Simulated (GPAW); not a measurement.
# ZrC (Fm-3m) in GPAW: notebook, part 2 of 2

GPAW 26.7.0. Earlier steps stand in the parts before.

### 5 Band structure, PBE

File run.py:

```python
from ase.dft.bandgap import bandgap
from ase.io import write
from ase.spacegroup import crystal
from gpaw import GPAW

# Zr 4b
# C 4a
atoms = crystal(['Zr', 'C'],
                basis=[[0.5, 0.0, 0.0],
                       [0.0, 0.0, 0.0]],
                spacegroup=225, setting=1,  # Fm-3m
                cellpar=[4.73, 4.73, 4.73, 90.0, 90.0, 90.0],
                primitive_cell=True)

calc = GPAW(mode='fd',
            h=0.16,
            xc='PBE',
            kpts={'size': (8, 8, 8), 'gamma': True},
            occupations={'name': 'fermi-dirac', 'width': 0.05},
            nbands=18,
            convergence={'density': 1e-05, 'energy': 1e-05},
            maxiter=150,
            txt='gpaw.txt')
atoms.calc = calc
energy = atoms.get_potential_energy()
forces = atoms.get_forces()
calc.write('gs.gpw')
write('result.traj', atoms)
print(f'Energy: {energy:.6f} eV')
print('Forces (eV/A):')
print(forces.round(4))
print('Fermi level:', round(calc.get_fermi_level(), 4), 'eV')
print(f'Gap: {bandgap(calc)[0]:.4f} eV, direct: {bandgap(calc, direct=True)[0]:.4f} eV')

path = atoms.cell.bandpath('GXWKGLUWLK,UX', npoints=60, eps=1e-4)
bs_calc = calc.fixed_density(kpts=path, symmetry='off', nbands=27,
                             convergence={'bands': 'CBM+6.0', 'eigenstates': 1e-6}, txt='bands.txt')
bs = bs_calc.band_structure()
bs.write('bs.json')
print(f'Gap on the path: {bandgap(bs_calc)[0]:.4f} eV')
```

Potentials or basis: GPAW PAW data sets (gpaw-data 1.2.1), fd.

The run is started by

```
$ OMP_NUM_THREADS=1 python run.py
```

gpaw.txt:

```text
__  _  _
 | _ |_)|_||  |
 |__||  | ||/\| - 26.7.0

Input parameters:
  mode=FD(),
  convergence={'density': 1e-05, 'energy': 1e-05},
  h=0.16,
  kpts=MonkhorstPack(size=(8, 8, 8), gamma=True),
  maxiter=150,
  nbands=18,
  occupations=Occupations(name='fermi-dirac', width=0.05),
  xc=XC(name='PBE')

Diagonalizing LCAO Hamiltonian
Converting LCAO to fd mode

               Zr

       C

Atoms  # Å, Bohr magnetons
|   | symbol |        x |        y |        z |    initial magnetic moments |
|---|--------|----------|----------|----------|-----------------------------|
| 0 |     Zr | 2.365000 | 2.365000 | 2.365000 | ( 0.0000,  0.0000,  0.0000) |
| 1 |      C | 0.000000 | 0.000000 | 0.000000 | ( 0.0000,  0.0000,  0.0000) |

Unit cell  # Å
| periodic |        x |        y |        z |  lengths |    angles |
|----------|----------|----------|----------|----------|-----------|
|      yes | 0.000000 | 2.365000 | 2.365000 | 3.344615 | 60.000000 |
|      yes | 2.365000 | 0.000000 | 2.365000 | 3.344615 | 60.000000 |
|      yes | 2.365000 | 2.365000 | 0.000000 | 3.344615 | 60.000000 |

Number of symmetries: 48
Symmetry operations  # r_c * U_cc + t_c -> r_c
|    | kind |            matrix            |
|----|------|------------------------------|
|  0 |  σ   |  1, 0, 0,  1, 0,-1,  1,-1, 0 |
|  1 |  C2  |  1, 0, 0,  1,-1, 0,  1, 0,-1 |
|  2 |  E   |  1, 0, 0,  0, 1, 0,  0, 0, 1 |
|  3 |  σ   |  1, 0, 0,  0, 0, 1,  0, 1, 0 |
|  4 |  C4  |  1, 0,-1,  1, 0, 0,  1,-1, 0 |
|  5 |  S6  |  1, 0,-1,  1,-1, 0,  1, 0, 0 |
|  6 |  σ   |  1, 0,-1,  0, 1,-1,  0, 0,-1 |
|  7 |  C3  |  1, 0,-1,  0, 0,-1,  0, 1,-1 |
|  8 |  S6  |  1,-1, 0,  1, 0, 0,  1, 0,-1 |
|  9 |  C4  |  1,-1, 0,  1, 0,-1,  1, 0, 0 |
| 10 |  C3  |  1,-1, 0,  0,-1, 1,  0,-1, 0 |
| 11 |  σ   |  1,-1, 0,  0,-1, 0,  0,-1, 1 |
| 12 |  σ   |  0, 1, 0,  1, 0, 0,  0, 0, 1 |
| 13 |  C4  |  0, 1, 0,  0, 1,-1, -1, 1, 0 |
| 14 |  C3  |  0, 1, 0,  0, 0, 1,  1, 0, 0 |
| 15 |  S6  |  0, 1, 0, -1, 1, 0,  0, 1,-1 |
| 16 |  C2  |  0, 1,-1,  1, 0,-1,  0, 0,-1 |
| 17 |  σ   |  0, 1,-1,  0, 1, 0, -1, 1, 0 |
| 18 |  S4  |  0, 1,-1,  0, 0,-1,  1, 0,-1 |
| 19 |  C4  |  0, 1,-1, -1, 1, 0,  0, 1, 0 |
| 20 |  C3  |  0, 0, 1,  1, 0, 0,  0, 1, 0 |
| 21 |  σ   |  0, 0, 1,  0, 1, 0,  1, 0, 0 |
| 22 |  S6  |  0, 0, 1,  0,-1, 1, -1, 0, 1 |
| 23 |  C4  |  0, 0, 1, -1, 0, 1,  0,-1, 1 |
| 24 |  S4  |  0, 0,-1,  1, 0,-1,  0, 1,-1 |
| 25 |  C3  |  0, 0,-1,  0, 1,-1,  1, 0,-1 |
| 26 |  C2  |  0, 0,-1,  0,-1, 0, -1, 0, 0 |
| 27 |  S6  |  0, 0,-1, -1, 0, 0,  0,-1, 0 |
| 28 |  S4  |  0,-1, 1,  1,-1, 0,  0,-1, 0 |
| 29 |  C4  |  0,-1, 1,  0, 0, 1, -1, 0, 1 |
| 30 |  C2  |  0,-1, 1,  0,-1, 0,  1,-1, 0 |
| 31 |  σ   |  0,-1, 1, -1, 0, 1,  0, 0, 1 |
| 32 |  C3  |  0,-1, 0,  1,-1, 0,  0,-1, 1 |
| 33 |  S6  |  0,-1, 0,  0, 0,-1, -1, 0, 0 |
| 34 |  S4  |  0,-1, 0,  0,-1, 1,  1,-1, 0 |
| 35 |  C2  |  0,-1, 0, -1, 0, 0,  0, 0,-1 |
| 36 |  C2  | -1, 1, 0,  0, 1, 0,  0, 1,-1 |
| 37 |  S6  | -1, 1, 0,  0, 1,-1,  0, 1, 0 |
| 38 |  S4  | -1, 1, 0, -1, 0, 1, -1, 0, 0 |
| 39 |  C3  | -1, 1, 0, -1, 0, 0, -1, 0, 1 |
| 40 |  S6  | -1, 0, 1,  0, 0, 1,  0,-1, 1 |
| 41 |  C2  | -1, 0, 1,  0,-1, 1,  0, 0, 1 |
| 42 |  C3  | -1, 0, 1, -1, 1, 0, -1, 0, 0 |
| 43 |  S4  | -1, 0, 1, -1, 0, 0, -1, 1, 0 |
| 44 |  C2  | -1, 0, 0,  0, 0,-1,  0,-1, 0 |
| 45 |  i   | -1, 0, 0,  0,-1, 0,  0, 0,-1 |
| 46 |  σ   | -1, 0, 0, -1, 1, 0, -1, 0, 1 |
| 47 |  C2  | -1, 0, 0, -1, 0, 1, -1, 1, 0 |

BZ-sampling:
  Number of BZ points: 512
  Number of IBZ points: 29

  Monkhorst-Pack size: [8, 8, 8]
  Monkhorst-Pack shift: [0.0625, 0.0625, 0.0625]

K-points  # in reciprocal-cell coordinates
|     |                                coordinates |     weight |
|-----|--------------------------------------------|------------|
|   0 | (  0.00000000,   0.00000000,   0.00000000) | 0.00195312 |
|   1 | (  0.12500000,   0.12500000,   0.00000000) | 0.01171875 |
|   2 | (  0.12500000,   0.12500000,   0.12500000) | 0.01562500 |
|   3 | (  0.25000000,   0.12500000,   0.12500000) | 0.02343750 |
|   4 | (  0.25000000,   0.25000000,   0.00000000) | 0.01171875 |
|   5 | (  0.25000000,   0.25000000,   0.12500000) | 0.04687500 |
|   6 | (  0.25000000,   0.25000000,   0.25000000) | 0.01562500 |
|   7 | (  0.37500000,   0.25000000,  -0.37500000) | 0.04687500 |
|   8 | (  0.37500000,   0.25000000,   0.12500000) | 0.04687500 |
|   9 | (  0.37500000,   0.25000000,   0.25000000) | 0.04687500 |
| ... |                                            |            |
|  28 | (  0.50000000,   0.50000000,   0.50000000) | 0.00781250 |

Uniform wave function grid shape: (np.int64(16), np.int64(16), np.int64(16))
Spin-components: 1 (collinear spins)
Bands:           18
Projectors:      11
Spin-degeneracy: 2
Datatype:        complex128

Parallelization:
  kpt:    1
  domain: 1
  band:   1

Density:
  Valence electrons: 16.0
  Components: 1
  Grid points: [16 16 16]
  Charge: 0.0  # |e|

Potential:
  Grid points: [16 16 16]

species:
  Zr:
    name:    Zirconium
    Z:       40.0
    valence: 12
    core:    28
    charge:  0.0  # [|e|]
    compensation charges:
      type: gauss
      rc: 0.40  # [Å]
      lmax: 2
    cutoffs:
      filter: 2.39  # [Å]
      core: 1.59  # [Å]
    projectors
    | kind |    occ | energy [eV] | rcut [Å] |
    |------|--------|-------------|----------|
    |   4s |  2.000 |     -54.478 |    1.323 |
    |   5s |  2.000 |      -4.438 |    1.323 |
    |   4p |  6.000 |     -32.467 |    1.334 |
    |   5p |  0.000 |      -1.470 |    1.334 |
    |   4d |  2.000 |      -3.600 |    1.244 |
    |    d |        |      23.611 |    1.244 |

    Using partial waves for Zr as LCAO basis

  C:
    name:    Carbon
    Z:       6.0
    valence: 4
    core:    2
    charge:  0.0  # [|e|]
    compensation charges:
      type: gauss
      rc: 0.20  # [Å]
      lmax: 2
    cutoffs:
      filter: 1.14  # [Å]
      core: 1.14  # [Å]
    projectors
    | kind |    occ | energy [eV] | rcut [Å] |
    |------|--------|-------------|----------|
    |   2s |  2.000 |     -13.751 |    0.635 |
    |   2p |  2.000 |      -5.284 |    0.635 |
    |    s |        |      13.461 |    0.635 |
    |    p |        |      21.927 |    0.635 |
    |    d |        |       0.000 |    0.635 |

    Using partial waves for C as LCAO basis

Reference energy: -98921.199351  # eV

eigensolver:
  PPCG
  Converge bands: occupied
  niter=2

density mixing:
  MSR1-Mixer
  Pratt-step length: 0.05
  Maximum mixing coefficient: 0.75
  Old densities: 10
  SVD Regularization: 0.005
  Good broyden scale: 1.0
  Trust region scale: 1.0
  Backstep threshold: 4.0
  History deletion threshold: 6.0
  Fourier metric: weight=20.0, sigma=0.015

occupation numbers:
  Fermi-Dirac:
    width: 0.0500  # eV

FastPoissonSolver using
    Stencil: 12*3+1=37 point O(h^6) finite-difference Laplacian
    FFT axes: [np.int64(0), np.int64(1), np.int64(2)]
    FST axes: []

xc functional:
  name: PBE with 2 nearest neighbor stencil
interpolation: tri-quintic # 5. degree polynomial

convergence criteria:
- Maximum integral of absolute [dens]ity change: 1e-05 electrons / valence electron
- Maximum [total energy] change in last 3 cyles: 1e-05 eV / valence electron
- Maximum integral of absolute [eigenst]ate change: 4e-08 eV^2 / valence electron
maximum number of iterations: 150

SCF iterations
|iter     | |      energy | eigst |  dens |
|---------|-|-------------|-------|-------|
|iter:   1| |  -20.227513 | +0.26 |       |
|iter:   2| |  -19.613879 | -1.11 | -0.80 |
|iter:   3| |  -18.370650 | -0.75 | -0.88 |
|iter:   4| |  -18.379936 | -2.21 | -1.59 |
|iter:   5| |  -18.387012 | -2.70 | -1.79 |
|iter:   6| |  -18.386992 | -4.00 | -3.06 |
|iter:   7| |  -18.386994c| -5.03 | -3.69 |
|iter:   8| |  -18.386996c| -6.08 | -4.03 |
|iter:   9| |  -18.386996c| -7.40c| -5.13c|

Converged in 9 steps
Energy contributions relative to reference atoms: (reference = -98921.199351)

Energy contributions:
  Kinetic:          11.289062
  Coulomb:         -13.954601
  Zero:              0.511081
  External:          0.000000
  Xc:              -16.231091
  Entropy:          -0.002893
  Spinorbit:         0.000000
  ----------------------------
  Free energy:     -18.388442
  Extrapolated:    -18.386996

dipole moment: (-9.410727, -9.410727, -9.410727)  # |e|*Ang

Fermi level: 10.182
Eigenvalues  # (at kpt = [0.000, 0.000, 0.000])
| band index |      eig [eV] | occ [0-2] |
|------------|---------------|-----------|
|          0 |       -37.951 |     2.000 |
|          1 |       -15.684 |     2.000 |
|          2 |       -15.684 |     2.000 |
|          3 |       -15.683 |     2.000 |
|          4 |        -1.006 |     2.000 |
|          5 |        11.155 |     0.000 |
|          6 |        11.155 |     0.000 |
|          7 |        11.159 |     0.000 |
|          8 |        11.316 |     0.000 |
|          9 |        11.316 |     0.000 |
|         10 |        11.317 |     0.000 |
|         11 |        12.988 |     0.000 |
|         12 |        12.988 |     0.000 |
|        ... |               |           |
|         17 |        32.256 |     0.000 |

No gap
No difference between direct/indirect transitions

Forces  # eV/Ang
|        x |        y |        z |
|----------|----------|----------|
|  0.00000 |  0.00000 |  0.00000 |  # Zr   0
| -0.00000 | -0.00000 | -0.00000 |  # C    1

# Writing to gs.gpw (mode='')
```

Results:

```yaml
Free_energy: -18.3884 eV
Band_gap_along_the_path: none (metal or under the smearing width)
```

Levels at the corners of the path, in eV from the Fermi level:
```tsv
point	band 5	band 6	band 7	band 8	band 9	band 10	band 11	band 12
Γ	-11.19	0.97	0.97	0.98	1.13	1.13	1.13	2.81
X	-9.99	-2.04	-1.64	0.08	0.09	4.39	5.56	5.57
W	-9.34	-2.54	-2.28	-2.28	3.27	3.28	5.57	6.92
K	-9.40	-2.95	-2.24	-1.50	1.53	4.81	5.32	7.23
Γ	-11.19	0.97	0.97	0.98	1.13	1.13	1.13	2.81
L	-8.21	-5.16	-2.81	-2.81	4.44	4.44	5.25	6.50
U	-9.40	-2.95	-2.24	-1.50	1.53	4.81	5.32	7.23
W	-9.34	-2.54	-2.28	-2.28	3.27	3.28	5.57	6.92
L	-8.21	-5.16	-2.81	-2.81	4.44	4.44	5.25	6.50
K	-9.40	-2.95	-2.24	-1.50	1.53	4.81	5.32	7.23
U	-9.40	-2.95	-2.24	-1.50	1.53	4.81	5.32	7.23
X	-9.99	-2.04	-1.64	0.08	0.09	4.39	5.56	5.57
```

Caveat: the real-space grid adds noise to forces.

### 6 The runs side by side

```csv
task,level,potentials or basis,spin,k mesh,cutoff (eV),band path,band points,spin axis theta (degrees),spin axis phi (degrees),soc after scf,grid spacing,pressure (GPa)
equation of state,r2SCAN,"GPAW PAW data sets (gpaw-data 1.2.1), pw",off,10 × 10 × 10,800,-,-,-,-,-,-,-
band structure,LDA,"the program's PAW data sets (release 1.2.1) made for this functional, pw",off,10 × 10 × 10,800,"GXWKGLUWLK,UX",60,-,-,-,-,-13.7
band structure,LDA,"the program's PAW data sets (release 1.2.1) made for this functional, pw","SOC, no magnetisation",10 × 10 × 10,800,"GXWKGLUWLK,UX",60,90,0,second variation,-,-13.7
band structure,PBE,"GPAW PAW data sets (gpaw-data 1.2.1), fd",off,8 × 8 × 8,-,"GXWKGLUWLK,UX",60,-,-,-,0.16 Å,-
```

Alike in all rows: cell as given; smearing fermi-dirac 0.05 eV.

Caveats: the PAW data sets were made with another functional, which shifts forces and pressure a little (some runs); spin-orbit coupling was added after a scalar SCF, so levels and gaps hold it while energy, forces, pressure and moments don't (some runs); this program's spin-orbit splittings come out too wide for heavy elements (some runs); the real-space grid adds noise to forces (some runs).

Absolute energies hang on the potentials; compare differences alone.
